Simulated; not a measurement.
# TiCdO3, one structure, two calculations

Cell: a Materials Project structure (computed, not necessarily an observed phase).

```cif
data_TiCdO3
_symmetry_space_group_name_H-M 'Pna2_1'
_symmetry_Int_Tables_number 33
_cell_length_a 5.4290
_cell_length_b 5.3125
_cell_length_c 7.6469
_cell_angle_alpha 90.000
_cell_angle_beta 90.000
_cell_angle_gamma 90.000
loop_
_atom_site_label
_atom_site_type_symbol
_atom_site_symmetry_multiplicity
_atom_site_Wyckoff_symbol
_atom_site_fract_x
_atom_site_fract_y
_atom_site_fract_z
Ti Ti 4 a 0.0011 0.4989 0.5038
Cd Cd 4 a 0.4606 0.5089 0.7527
O9 O 4 a 0.2123 0.7957 0.9480
O13 O 4 a 0.1958 0.8014 0.5440
O17 O 4 a 0.4713 0.9086 0.2465
```

One atom of each set is listed.

First run. Computed with an electronic-structure code: DFT, PBE, plane waves and PAW, scalar-relativistic, 420 eV cutoff, Γ-centred 4×4×3 k-points, Fermi–Dirac smearing 0.02 eV.

| site | V_zz (10²¹ V/m²) | η |
| --- | --- | --- |
| Ti | 0.77 | 0.41 |
| Cd | -5.12 | 0.47 |
| O9 | -0.79 | 0.45 |
| O13 | 1.05 | 0.92 |
| O17 | 1.49 | 0.88 |

Second run. The same atoms and settings, except that the functional is r2SCAN and the cutoff is 500 eV.

(1) Given the first result, estimate the second.

## Answers

(1) 

```tsv
site	V_zz	η	change of V_zz
Ti	0.75	0.45	-0.02
Cd	-5.64	0.46	-0.52
O9	-0.92	0.44	-0.13
O13	-1.17	0.51	–
O17	-1.50	0.58	–
```

The largest change of V_zz along a kept axis is on Cd, from -5.12 to -5.64. In per cent, |V_zz| changes by -3 on Ti, +10 on Cd, +16 on O (all sites that start above 0.5, bar those whose gradient vanishes or changes sign or whose main axis turns by over 40°). On O17, O13 the largest principal value lies along another axis in the second run, so the two V_zz can't be compared directly.

Without spin–orbit coupling (the program notes it for Cd) the gradients can shift by some per cent, and by up to a factor of two, as the program warns.
For the first run: At this cell the principal stresses reach 5 GPa in size with PBE, which can matter for small gradients.

Run times: of two timed runs behind this (inputs of 20 atoms), the shorter took 40 s of wall time and the longer 84 s, on one thread of Intel Xeon Platinum 8375C (Ice Lake). Launch command: `dft run input.yaml --threads 1 --pin off --max-ram 2560MiB --backend cpu --events-out ev --progress --plain --runs-dir out`. The hosts were shared with other jobs. The program was a development build.
